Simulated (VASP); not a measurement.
# TaN (P6_3mc) in VASP: further runs

The runs below take TaN through single point, with PBE+U.

All numbers are computed with VASP 6.6.1; they aren't measurements. Logs are shortened: lines on timing, memory, paths and dates and some standing lists are left out, and cuts for length are marked.

## (1) The crystal as given

The structure is hexagonal, space group P6_3mc (No. 186). Conventional cell: a = 3.050 Å, b = 3.050 Å, c = 4.940 Å, α = 90.00°, β = 90.00°, γ = 120.00°. Ta (site symmetry 3m) is surrounded by 4 N at 1.85 to 1.90 Å. N (site symmetry 3m) is surrounded by 4 Ta at 1.85 to 1.90 Å.

## (2) Single point, PBE+U, collinear spin, typed start

The input, INCAR:

```
SYSTEM = TaN
  PREC = Accurate
  ENCUT = 520
  EDIFF = 1E-6
  ISMEAR = 0
  SIGMA = 0.05
  LREAL = .False.
  LASPH = .True.
  NELM = 150
  ALGO = Fast
  ISIF = 2
  LWAVE = .False.
  LCHARG = .False.
  ISPIN = 2
  MAGMOM = 2 2 0 0
  LORBIT = 11
  LMAXMIX = 4
  LDAU = .True.
  LDAUTYPE = 2
  LDAUL = 2 -1
  LDAUU = 6 0
  LDAUJ = 0 0
  LDAUPRINT = 1
  GGA = PE
  NBANDS = 28
```

The input, KPOINTS:

```
regular mesh
0
Gamma
  7 7 4
  0 0 0
```

The input, POSCAR:

```
TaN
1.0
    3.0500020400      0.0000000000      0.0000000000
   -1.5250010200      2.6413792500      0.0000000000
    0.0000000000      0.0000000000      4.9400015300
Ta N
2 2
Direct
    0.3333333333      0.6666666667      0.0000000000
    0.6666666667      0.3333333333      0.5000000000
    0.3333333333      0.6666666667      0.3850000000
    0.6666666667      0.3333333333      0.8850000000
```

Potentials or basis: VASP PAW PBE potentials, release 64 (Ta_pv, N).

Run with:

```sh
> cat potpaw_PBE.64/Ta_pv/POTCAR potpaw_PBE.64/N/POTCAR > POTCAR
> mpirun -np 1 vasp_std > vasp.out
```

OUTCAR:

```text
SYSTEM = TaN
   PREC = Accurate
   ENCUT = 520
   EDIFF = 1E-6
   ISMEAR = 0
   LREAL = .False.
   LASPH = .True.
   NELM = 150
   ISIF = 2
   ISPIN = 2
   LORBIT = 11
   GGA = PE

 ion  position               nearest neighbor table
   1  0.333  0.667  0.000-   4 1.85   4 1.85   4 1.85   3 1.90   2 3.03   2 3.03   2 3.03   2 3.03
                             2 3.03   2 3.03
   2  0.667  0.333  0.500-   3 1.85   3 1.85   3 1.85   4 1.90   1 3.03   1 3.03   1 3.03   1 3.03
                             1 3.03   1 3.03
   3  0.333  0.667  0.385-   2 1.85   2 1.85   2 1.85   1 1.90
   4  0.667  0.333  0.885-   1 1.85   1 1.85   1 1.85   2 1.90

  LATTYP: Found a hexagonal cell.
 ALAT       =     3.0500020400
 C/A-ratio  =     1.6196715495

  Lattice vectors:

 A1 = (   3.0500020400,   0.0000000000,   0.0000000000)
 A2 = (  -1.5250010200,   2.6413792500,   0.0000000000)
 A3 = (   0.0000000000,   0.0000000000,   4.9400015300)

Analysis of symmetry for initial positions (statically):
=====================================================================
 Subroutine PRICEL returns:
 Original cell was already a primitive cell.

 Routine SETGRP: Setting up the symmetry group for a
 hexagonal supercell.

 Subroutine GETGRP returns: Found 12 space group operations
 (whereof  6 operations were pure point group operations)
 out of a pool of 24 trial point group operations.

The static configuration has the point symmetry C_3v.
 The point group associated with its full space group is C_6v.

Analysis of symmetry for dynamics (positions and initial velocities):
=====================================================================
 Subroutine PRICEL returns:
 Original cell was already a primitive cell.

 Routine SETGRP: Setting up the symmetry group for a
 hexagonal supercell.

 Subroutine GETGRP returns: Found 12 space group operations
 (whereof  6 operations were pure point group operations)
 out of a pool of 24 trial point group operations.

The dynamic configuration has the point symmetry C_3v.
 The point group associated with its full space group is C_6v.

Analysis of structural, dynamic, and magnetic symmetry:
=====================================================================
 Subroutine PRICEL returns:
 Original cell was already a primitive cell.

 Routine SETGRP: Setting up the symmetry group for a
 hexagonal supercell.

 Subroutine GETGRP returns: Found 12 space group operations
 (whereof  6 operations were pure point group operations)
 out of a pool of 24 trial point group operations.

The overall configuration has the point symmetry C_3v.
 The point group associated with its full space group is C_6v.

 Subroutine INISYM returns: Found 12 space group operations
 (whereof  6 operations are pure point group operations),
 and found     1 'primitive' translations

----------------------------------------------------------------------------------------

                                     Primitive cell

  volume of cell :      39.7977

  direct lattice vectors                    reciprocal lattice vectors
     3.050002040  0.000000000  0.000000000     0.327868633  0.189295043  0.000000000
    -1.525001020  2.641379250  0.000000000     0.000000000  0.378590087  0.000000000
     0.000000000  0.000000000  4.940001530     0.000000000  0.000000000  0.202429087

  length of vectors
     3.050002040  3.050002042  4.940001530     0.378590087  0.378590087  0.202429087

  position of ions in fractional coordinates (direct lattice)
     0.333333333  0.666666667  0.000000000
     0.666666667  0.333333333  0.500000000
     0.333333333  0.666666667  0.385000000
     0.666666667  0.333333333  0.885000000

  ion indices of the primitive-cell ions
   primitive index   ion index
                 1           1
                 2           2
                 3           3
                 4           4

----------------------------------------------------------------------------------------

 KPOINTS: regular mesh

Automatic generation of k-mesh.
 Grid dimensions read from file:
 generate k-points for:    7    7    4

 Generating k-lattice:
[... 94 lines left out ...]
   LEPSILON=     F    determine dielectric tensor
   LRPA    =     F    only Hartree local field effects (RPA)
 spin polarized calculation
 RMM-DIIS sequential band-by-band and
 Gauss-broadening in eV      SIGMA  =   0.05
  energy-cutoff  :      520.00
  volume of cell :       39.80
 maximum number of plane-waves:      1092
 NGX is ok and might be reduce to    24
   NGX = 11   NGY = 11   NGZ = 19

 number of electron      32.0000000 magnetization       0.2818855

atom =   1  type =  1  l = 2

 onsite density matrix

spin component  1

  0.3000 -0.0000  0.0000  0.0771  0.0000
 -0.0000  0.2366  0.0000 -0.0000  0.0771
  0.0000  0.0000  0.3311  0.0000  0.0000
  0.0771 -0.0000  0.0000  0.2366  0.0000
  0.0000  0.0771  0.0000  0.0000  0.3000

spin component  2

  0.3055 -0.0000  0.0000  0.0715  0.0000
 -0.0000  0.2473  0.0000 -0.0000  0.0715
  0.0000  0.0000  0.3316  0.0000  0.0000
  0.0715 -0.0000  0.0000  0.2473  0.0000
  0.0000  0.0715  0.0000  0.0000  0.3055

 occupancies and eigenvectors

  o =  0.1849  v = -0.5567  0.0000  0.0000  0.8307 -0.0000  0.0000  0.0000  0.0000  0.0000  0.0000      0.0000  0.0000  0.0000  0.0000  0.0000  0.0000  0.0000  0.0000  0.0000  0.0000
  o =  0.1849  v = -0.0000 -0.8307 -0.0000  0.0000  0.5567  0.0000  0.0000  0.0000  0.0000  0.0000      0.0000  0.0000  0.0000  0.0000  0.0000  0.0000  0.0000  0.0000  0.0000  0.0000
  o =  0.1992  v =  0.0000  0.0000  0.0000  0.0000  0.0000 -0.5582  0.0000  0.0000  0.8297 -0.0000      0.0000  0.0000  0.0000  0.0000  0.0000  0.0000  0.0000  0.0000  0.0000  0.0000
  o =  0.1992  v =  0.0000  0.0000  0.0000  0.0000  0.0000 -0.0000 -0.8297 -0.0000  0.0000  0.5582      0.0000  0.0000  0.0000  0.0000  0.0000  0.0000  0.0000  0.0000  0.0000  0.0000
  o =  0.3311  v = -0.0000 -0.0000  1.0000 -0.0000 -0.0000  0.0000  0.0000  0.0000  0.0000  0.0000      0.0000  0.0000  0.0000  0.0000  0.0000  0.0000  0.0000  0.0000  0.0000  0.0000
  o =  0.3316  v =  0.0000  0.0000  0.0000  0.0000  0.0000 -0.0000 -0.0000  1.0000 -0.0000 -0.0000      0.0000  0.0000  0.0000  0.0000  0.0000  0.0000  0.0000  0.0000  0.0000  0.0000
  o =  0.3517  v =  0.8307  0.0000  0.0000  0.5567  0.0000  0.0000  0.0000  0.0000  0.0000  0.0000      0.0000  0.0000  0.0000  0.0000  0.0000  0.0000  0.0000  0.0000  0.0000  0.0000
  o =  0.3517  v =  0.0000 -0.5567 -0.0000  0.0000 -0.8307  0.0000  0.0000  0.0000  0.0000  0.0000      0.0000  0.0000  0.0000  0.0000  0.0000  0.0000  0.0000  0.0000  0.0000  0.0000
  o =  0.3536  v =  0.0000  0.0000  0.0000  0.0000  0.0000  0.8297  0.0000  0.0000  0.5582  0.0000      0.0000  0.0000  0.0000  0.0000  0.0000  0.0000  0.0000  0.0000  0.0000  0.0000
  o =  0.3536  v =  0.0000  0.0000  0.0000  0.0000  0.0000  0.0000 -0.5582 -0.0000  0.0000 -0.8297      0.0000  0.0000  0.0000  0.0000  0.0000  0.0000  0.0000  0.0000  0.0000  0.0000

atom =   2  type =  1  l = 2

 onsite density matrix

spin component  1

  0.3000  0.0000  0.0000 -0.0771  0.0000
  0.0000  0.2366 -0.0000 -0.0000 -0.0771
  0.0000 -0.0000  0.3311 -0.0000  0.0000
 -0.0771 -0.0000 -0.0000  0.2366 -0.0000
  0.0000 -0.0771  0.0000 -0.0000  0.3000

spin component  2

  0.3055  0.0000  0.0000 -0.0715  0.0000
  0.0000  0.2473 -0.0000 -0.0000 -0.0715
  0.0000 -0.0000  0.3316 -0.0000  0.0000
 -0.0715 -0.0000 -0.0000  0.2473 -0.0000
  0.0000 -0.0715  0.0000 -0.0000  0.3055

 occupancies and eigenvectors

  o =  0.1849  v = -0.5567  0.0000  0.0000 -0.8307  0.0000  0.0000  0.0000  0.0000  0.0000  0.0000      0.0000  0.0000  0.0000  0.0000  0.0000  0.0000  0.0000  0.0000  0.0000  0.0000
  o =  0.1849  v =  0.0000  0.8307 -0.0000  0.0000  0.5567  0.0000  0.0000  0.0000  0.0000  0.0000      0.0000  0.0000  0.0000  0.0000  0.0000  0.0000  0.0000  0.0000  0.0000  0.0000
  o =  0.1992  v =  0.0000  0.0000  0.0000  0.0000  0.0000 -0.5582 -0.0000  0.0000 -0.8297 -0.0000      0.0000  0.0000  0.0000  0.0000  0.0000  0.0000  0.0000  0.0000  0.0000  0.0000
  o =  0.1992  v =  0.0000  0.0000  0.0000  0.0000  0.0000  0.0000 -0.8297  0.0000  0.0000 -0.5582      0.0000  0.0000  0.0000  0.0000  0.0000  0.0000  0.0000  0.0000  0.0000  0.0000
  o =  0.3311  v =  0.0000 -0.0000 -1.0000 -0.0000  0.0000  0.0000  0.0000  0.0000  0.0000  0.0000      0.0000  0.0000  0.0000  0.0000  0.0000  0.0000  0.0000  0.0000  0.0000  0.0000
  o =  0.3316  v =  0.0000  0.0000  0.0000  0.0000  0.0000 -0.0000  0.0000  1.0000  0.0000 -0.0000      0.0000  0.0000  0.0000  0.0000  0.0000  0.0000  0.0000  0.0000  0.0000  0.0000
  o =  0.3517  v = -0.8307 -0.0000 -0.0000  0.5567 -0.0000  0.0000  0.0000  0.0000  0.0000  0.0000      0.0000  0.0000  0.0000  0.0000  0.0000  0.0000  0.0000  0.0000  0.0000  0.0000
  o =  0.3517  v =  0.0000  0.5567 -0.0000 -0.0000 -0.8307  0.0000  0.0000  0.0000  0.0000  0.0000      0.0000  0.0000  0.0000  0.0000  0.0000  0.0000  0.0000  0.0000  0.0000  0.0000
  o =  0.3536  v =  0.0000  0.0000  0.0000  0.0000  0.0000  0.8297 -0.0000  0.0000 -0.5582  0.0000      0.0000  0.0000  0.0000  0.0000  0.0000  0.0000  0.0000  0.0000  0.0000  0.0000
  o =  0.3536  v =  0.0000  0.0000  0.0000  0.0000  0.0000  0.0000  0.5582 -0.0000 -0.0000 -0.8297      0.0000  0.0000  0.0000  0.0000  0.0000  0.0000  0.0000  0.0000  0.0000  0.0000

 number of electron      32.0000000 magnetization      -0.0945053

 Free energy of the ion-electron system (eV)
  ---------------------------------------------------
  ext. energy  EPLUGINS =         0.00000000
  ---------------------------------------------------
  free energy    TOTEN  =       -25.40273072 eV

  energy without entropy =      -25.40035778  energy(sigma->0) =      -25.40154425

 E-fermi :  10.5004     XC(G=0): -13.5755

 val. band max:       10.4857498124   @ k =   0.1429   0.0000   0.0000
 cond. band min:      10.5448267098   @ k =   0.1429   0.1429   0.5000
 fundamental gap:      0.0590768973
 Fermi energy:        10.5004256362

 spin component 1

 k-point     1 :       0.0000    0.0000    0.0000
  band No.  band energies     occupation
      1     -26.7310      1.00000
      2     -25.6430      1.00000
      3     -25.6430      1.00000
      4     -25.4590      1.00000
      5     -25.4590      1.00000
      6     -25.4334      1.00000
[... 733 lines left out ...]
     27      23.1645      0.00000
     28      23.1736      0.00000
 Fermi energy:        10.5004256362

 spin component 2

 k-point     1 :       0.0000    0.0000    0.0000
  band No.  band energies     occupation
      1     -26.7534      1.00000
      2     -25.6642      1.00000
      3     -25.6642      1.00000
      4     -25.4800      1.00000
      5     -25.4800      1.00000
      6     -25.4547      1.00000
[... 733 lines left out ...]
     27      23.1273      0.00000
     28      23.1299      0.00000

------------------------ aborting loop because EDIFF is reached ----------------------------------------

  FORCE on cell =-STRESS in cart. coord.  units (eV):
  Direction    XX          YY          ZZ          XY          YZ          ZX
  --------------------------------------------------------------------------------------
  -------------------------------------------------------------------------------------
  Total       42.7859639     42.7859640     38.2865037     -0.0000000      0.0000000      0.0000000
  in kB     1722.4789678   1722.4789701   1541.3395289     -0.0000000      0.0000000      0.0000000
  external PRESSURE =    1662.0991556 kB  Pullay stress =       0.0000000 kB

 VOLUME and BASIS-vectors are now :
 -----------------------------------------------------------------------------
  energy-cutoff  :      520.00
  volume of cell :       39.80
      direct lattice vectors                 reciprocal lattice vectors
     3.050002040  0.000000000  0.000000000     0.327868633  0.189295043  0.000000000
    -1.525001020  2.641379250  0.000000000     0.000000000  0.378590087  0.000000000
     0.000000000  0.000000000  4.940001530     0.000000000  0.000000000  0.202429087

 POSITION                                       TOTAL-FORCE (eV/Angst)
 -----------------------------------------------------------------------------------
     -0.00000      1.76092      0.00000         0.000000      0.000000      2.419248
      1.52500      0.88046      2.47000        -0.000000      0.000000      2.419248
     -0.00000      1.76092      1.90190        -0.000000      0.000000     -2.419248
      1.52500      0.88046      4.37190         0.000000     -0.000000     -2.419248
 -----------------------------------------------------------------------------------
    total drift:                               -0.000000      0.000000      0.000591

  FREE ENERGIE OF THE ION-ELECTRON SYSTEM (eV)
  ---------------------------------------------------
  free  energy   TOTEN  =       -25.4027307197 eV

  energy  without entropy=      -25.4003577788  energy(sigma->0) =      -25.40154425

 total charge

# of ion       s       p       d       tot
------------------------------------------
    1        0.423   6.443   2.774   9.640
    2        0.423   6.443   2.774   9.640
    3        1.305   2.797   0.000   4.103
    4        1.305   2.797   0.000   4.103
--------------------------------------------------
tot          3.457  18.482   5.547  27.486

 magnetization (x)

# of ion       s       p       d       tot
------------------------------------------
    1       -0.000  -0.001  -0.032  -0.033
    2       -0.000  -0.001  -0.032  -0.033
    3       -0.000   0.002   0.000   0.001
    4       -0.000   0.002   0.000   0.001
--------------------------------------------------
tot         -0.002   0.002  -0.064  -0.064
```

Wall time 35 s (1 thread of Intel Xeon Platinum 8559C (Emerald Rapids), shared host); peak memory 0.19 GiB.

What came out:

| Quantity | Value |
| --- | --- |
| Free energy | -25.4027 eV |
| Pressure | 166.2 GPa |
| Largest force | 2.419 eV/Å |
| Band gap on the k mesh | none (metal or under the smearing width) |
| Net moment | -0.09 μB per cell |
| Site moments | Ta -0.03; N +0.00 μB |
| Valence electrons inside the program's atomic spheres | Ta 9.64; N 4.10 |

Forces in eV/Å, atoms in the order of the input:
```
Ta   0.000  0.000  2.419
Ta   0.000  0.000  2.419
N    0.000  0.000 -2.419
N    0.000  0.000 -2.419
```

Stress tensor (GPa, compression positive):
```
172.25   0.00   0.00
  0.00 172.25   0.00
  0.00   0.00 154.13
```

Levels at points of the mesh, in eV from the Fermi level:
Spin up:
```
           k point  band 13  band 14  band 15  band 16  band 17  band 18  band 19  band 20
(0.00, 0.00, 0.00)    -8.05    -8.05    -0.93    -0.27    -0.27     1.82     3.05     3.05
(0.00, 0.00, 0.50)    -8.65    -8.65     1.35     1.35     1.78     1.78     1.78     1.78
```
Spin down:
```
           k point  band 12  band 13  band 14  band 15  band 16  band 17  band 18  band 19  band 20  band 21
(0.00, 0.00, 0.00)    -8.18    -8.07    -8.07    -0.96    -0.38    -0.38     1.80     2.96     2.96     4.10
(0.00, 0.00, 0.50)    -8.66    -8.66    -8.66     1.33     1.33     1.67     1.67     1.67     1.67     6.29
```

Eigenvalues of the final occupation matrices:
| site | spin | trace | eigenvalues |
| --- | --- | --- | --- |
| site 1 d | 1 | 1.40 | 0.18 0.18 0.33 0.35 0.35 |
| site 1 d | 2 | 1.44 | 0.20 0.20 0.33 0.35 0.35 |
| site 2 d | 1 | 1.40 | 0.18 0.18 0.33 0.35 0.35 |
| site 2 d | 2 | 1.44 | 0.20 0.20 0.33 0.35 0.35 |

Caveat: the pressure on the cell as given is tens of GPa; forces of over 1 eV/Å show positions far from the minimum, so gaps and moduli don't describe the material at rest. The run has no spin-orbit coupling, so splittings on Ta are missing.

(Part 1 of 2 ends here.)
